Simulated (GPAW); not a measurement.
Write an ASE script for GPAW 26.7.0 that does the following.

```yaml
Task: equation of state
Functional: RPBE
Potentials_or_basis: the program's PAW data sets (release 1.2.1) made for this functional
Cutoff: 600 eV
Basis: pw
k_mesh: 8 × 8 × 8
Occupations: fermi-dirac, width 0.05 eV
Spin: no spin polarisation
Maxiter: 150
Eos_scales: "[0.94, 0.96, 0.98, 1.0, 1.02, 1.04, 1.06]"
```

The structure of Ge lies in Ge.cif:

```cif
data_Ge
_cell_length_a 5.65782000
_cell_length_b 5.65782000
_cell_length_c 5.65782000
_cell_angle_alpha 90.00000000
_cell_angle_beta 90.00000000
_cell_angle_gamma 90.00000000
_space_group_name_H-M_alt 'Fd-3m'
_space_group_name_Hall 'F 4d 2 3 -1d'
_space_group_IT_number 227
loop_
_space_group_symop_operation_xyz
'x,y,z'
'-y+1/4,x+1/4,z+1/4'
'-x,-y+1/2,z+1/2'
'y+3/4,-x+1/4,z+3/4'
'x,-y,-z'
'-y+1/4,-x+3/4,-z+3/4'
'-x,y+1/2,-z+1/2'
'y+3/4,x+3/4,-z+1/4'
'z,x,y'
'z+1/4,-y+1/4,x+1/4'
'z+1/2,-x,-y+1/2'
'z+3/4,y+3/4,-x+1/4'
'-z,x,-y'
'-z+3/4,-y+1/4,-x+3/4'
'-z+1/2,-x,y+1/2'
'-z+1/4,y+3/4,x+3/4'
'y,z,x'
'x+1/4,z+1/4,-y+1/4'
'-y+1/2,z+1/2,-x'
'-x+1/4,z+3/4,y+3/4'
'-y,-z,x'
'-x+3/4,-z+3/4,-y+1/4'
'y+1/2,-z+1/2,-x'
'x+3/4,-z+1/4,y+3/4'
'-x+1/4,-y+1/4,-z+1/4'
'y,-x,-z'
'x+1/4,y+3/4,-z+3/4'
'-y+1/2,x,-z+1/2'
'-x+1/4,y+1/4,z+1/4'
'y,x+1/2,z+1/2'
'x+1/4,-y+3/4,z+3/4'
'-y+1/2,-x+1/2,z'
'-z+1/4,-x+1/4,-y+1/4'
'-z,y,-x'
'-z+3/4,x+1/4,y+3/4'
'-z+1/2,-y+1/2,x'
'z+1/4,-x+1/4,y+1/4'
'z+1/2,y,x+1/2'
'z+3/4,x+1/4,-y+3/4'
'z,-y+1/2,-x+1/2'
'-y+1/4,-z+1/4,-x+1/4'
'-x,-z,y'
'y+3/4,-z+3/4,x+1/4'
'x,-z+1/2,-y+1/2'
'y+1/4,z+1/4,-x+1/4'
'x+1/2,z+1/2,y'
'-y+3/4,z+3/4,x+1/4'
'-x+1/2,z,-y+1/2'
'x,y+1/2,z+1/2'
'-y+1/4,x+3/4,z+3/4'
'-x,-y,z'
'y+3/4,-x+3/4,z+1/4'
'x,-y+1/2,-z+1/2'
'-y+1/4,-x+1/4,-z+1/4'
'-x,y,-z'
'y+3/4,x+1/4,-z+3/4'
'z,x+1/2,y+1/2'
'z+1/4,-y+3/4,x+3/4'
'z+1/2,-x+1/2,-y'
'z+3/4,y+1/4,-x+3/4'
'-z,x+1/2,-y+1/2'
'-z+3/4,-y+3/4,-x+1/4'
'-z+1/2,-x+1/2,y'
'-z+1/4,y+1/4,x+1/4'
'y,z+1/2,x+1/2'
'x+1/4,z+3/4,-y+3/4'
'-y+1/2,z,-x+1/2'
'-x+1/4,z+1/4,y+1/4'
'-y,-z+1/2,x+1/2'
'-x+3/4,-z+1/4,-y+3/4'
'y+1/2,-z,-x+1/2'
'x+3/4,-z+3/4,y+1/4'
'-x+1/4,-y+3/4,-z+3/4'
'y,-x+1/2,-z+1/2'
'x+1/4,y+1/4,-z+1/4'
'-y+1/2,x+1/2,-z'
'-x+1/4,y+3/4,z+3/4'
'y,x,z'
'x+1/4,-y+1/4,z+1/4'
'-y+1/2,-x,z+1/2'
'-z+1/4,-x+3/4,-y+3/4'
'-z,y+1/2,-x+1/2'
'-z+3/4,x+3/4,y+1/4'
'-z+1/2,-y,x+1/2'
'z+1/4,-x+3/4,y+3/4'
'z+1/2,y+1/2,x'
'z+3/4,x+3/4,-y+1/4'
'z,-y,-x'
'-y+1/4,-z+3/4,-x+3/4'
'-x,-z+1/2,y+1/2'
'y+3/4,-z+1/4,x+3/4'
'x,-z,-y'
'y+1/4,z+3/4,-x+3/4'
'x+1/2,z,y+1/2'
'-y+3/4,z+1/4,x+3/4'
'-x+1/2,z+1/2,-y'
'x+1/2,y,z+1/2'
'-y+3/4,x+1/4,z+3/4'
'-x+1/2,-y+1/2,z'
'y+1/4,-x+1/4,z+1/4'
'x+1/2,-y,-z+1/2'
'-y+3/4,-x+3/4,-z+1/4'
'-x+1/2,y+1/2,-z'
'y+1/4,x+3/4,-z+3/4'
'z+1/2,x,y+1/2'
'z+3/4,-y+1/4,x+3/4'
'z,-x,-y'
'z+1/4,y+3/4,-x+3/4'
'-z+1/2,x,-y+1/2'
'-z+1/4,-y+1/4,-x+1/4'
'-z,-x,y'
'-z+3/4,y+3/4,x+1/4'
'y+1/2,z,x+1/2'
'x+3/4,z+1/4,-y+3/4'
'-y,z+1/2,-x+1/2'
'-x+3/4,z+3/4,y+1/4'
'-y+1/2,-z,x+1/2'
'-x+1/4,-z+3/4,-y+3/4'
'y,-z+1/2,-x+1/2'
'x+1/4,-z+1/4,y+1/4'
'-x+3/4,-y+1/4,-z+3/4'
'y+1/2,-x,-z+1/2'
'x+3/4,y+3/4,-z+1/4'
'-y,x,-z'
'-x+3/4,y+1/4,z+3/4'
'y+1/2,x+1/2,z'
'x+3/4,-y+3/4,z+1/4'
'-y,-x+1/2,z+1/2'
'-z+3/4,-x+1/4,-y+3/4'
'-z+1/2,y,-x+1/2'
'-z+1/4,x+1/4,y+1/4'
'-z,-y+1/2,x+1/2'
'z+3/4,-x+1/4,y+3/4'
'z,y,x'
'z+1/4,x+1/4,-y+1/4'
'z+1/2,-y+1/2,-x'
'-y+3/4,-z+1/4,-x+3/4'
'-x+1/2,-z,y+1/2'
'y+1/4,-z+3/4,x+3/4'
'x+1/2,-z+1/2,-y'
'y+3/4,z+1/4,-x+3/4'
'x,z+1/2,y+1/2'
'-y+1/4,z+3/4,x+3/4'
'-x,z,-y'
'x+1/2,y+1/2,z'
'-y+3/4,x+3/4,z+1/4'
'-x+1/2,-y,z+1/2'
'y+1/4,-x+3/4,z+3/4'
'x+1/2,-y+1/2,-z'
'-y+3/4,-x+1/4,-z+3/4'
'-x+1/2,y,-z+1/2'
'y+1/4,x+1/4,-z+1/4'
'z+1/2,x+1/2,y'
'z+3/4,-y+3/4,x+1/4'
'z,-x+1/2,-y+1/2'
'z+1/4,y+1/4,-x+1/4'
'-z+1/2,x+1/2,-y'
'-z+1/4,-y+3/4,-x+3/4'
'-z,-x+1/2,y+1/2'
'-z+3/4,y+1/4,x+3/4'
'y+1/2,z+1/2,x'
'x+3/4,z+3/4,-y+1/4'
'-y,z,-x'
'-x+3/4,z+1/4,y+3/4'
'-y+1/2,-z+1/2,x'
'-x+1/4,-z+1/4,-y+1/4'
'y,-z,-x'
'x+1/4,-z+3/4,y+3/4'
'-x+3/4,-y+3/4,-z+1/4'
'y+1/2,-x+1/2,-z'
'x+3/4,y+1/4,-z+3/4'
'-y,x+1/2,-z+1/2'
'-x+3/4,y+3/4,z+1/4'
'y+1/2,x,z+1/2'
'x+3/4,-y+1/4,z+3/4'
'-y,-x,z'
'-z+3/4,-x+3/4,-y+1/4'
'-z+1/2,y+1/2,-x'
'-z+1/4,x+3/4,y+3/4'
'-z,-y,x'
'z+3/4,-x+3/4,y+1/4'
'z,y+1/2,x+1/2'
'z+1/4,x+3/4,-y+3/4'
'z+1/2,-y,-x+1/2'
'-y+3/4,-z+3/4,-x+1/4'
'-x+1/2,-z+1/2,y'
'y+1/4,-z+1/4,x+1/4'
'x+1/2,-z,-y+1/2'
'y+3/4,z+3/4,-x+1/4'
'x,z,y'
'-y+1/4,z+1/4,x+1/4'
'-x,z+1/2,-y+1/2'
loop_
_atom_site_label
_atom_site_type_symbol
_atom_site_symmetry_multiplicity
_atom_site_Wyckoff_symbol
_atom_site_fract_x
_atom_site_fract_y
_atom_site_fract_z
_atom_site_occupancy
Ge1 Ge 8 a 0.2500000000 0.2500000000 0.2500000000 1
```

These files were run (other wordings do the same):

run.py

```python
import spglib
from ase import Atoms
from ase.eos import EquationOfState
from ase.io import Trajectory, read
from ase.units import GPa
from gpaw import GPAW, PW

atoms = read('Ge.cif')
cell, positions, numbers = spglib.find_primitive(
    (atoms.cell[:], atoms.get_scaled_positions(), atoms.numbers), symprec=1e-4)
atoms = Atoms(numbers, cell=cell, scaled_positions=positions, pbc=True)

traj = Trajectory('eos.traj', 'w')
volumes, energies = [], []
for x in [0.94, 0.96, 0.98, 1.0, 1.02, 1.04, 1.06]:
    a = atoms.copy()
    a.set_cell(atoms.cell * x**(1 / 3), scale_atoms=True)
    calc = GPAW(mode=PW(600),
                xc='RPBE',
                kpts={'size': (8, 8, 8), 'gamma': True},
                occupations={'name': 'fermi-dirac', 'width': 0.05},
                nbands=11,
                convergence={'density': 1e-05, 'energy': 1e-05},
                maxiter=150,
                txt=f'eos-{x:.2f}.txt')
    a.calc = calc
    energies.append(a.get_potential_energy(force_consistent=True))
    volumes.append(a.get_volume())
    p = -a.get_stress()[:3].mean() / GPa
    calc.write(f'eos-{x:.2f}.gpw')
    traj.write(a)
    print(f'{x:.2f} {volumes[-1]:10.4f} A^3 {energies[-1]:14.6f} eV {p:9.3f} GPa', flush=True)

v0, e0, B = EquationOfState(volumes, energies, eos='birchmurnaghan').fit()
print(f'V0 = {v0:.4f} A^3, E0 = {e0:.6f} eV, B0 = {B / GPa:.2f} GPa')
```

Potentials or basis: the program's PAW data sets (release 1.2.1) made for this functional, pw.

Launch:

```console
$ OMP_NUM_THREADS=1 python run.py
```

It gave:

```yaml
Equilibrium_volume: "24.72 Å³/atom (rough: see the caveat)"
Bulk_modulus: 52 GPa (rough)
```

Caveat: the minimum lies near or beyond the end of the volumes run.

Run time: 33 s on 1 thread of Intel(R) Xeon(R) 6975P-C (Granite Rapids), with other jobs on the host, peak memory 0.24 GiB.
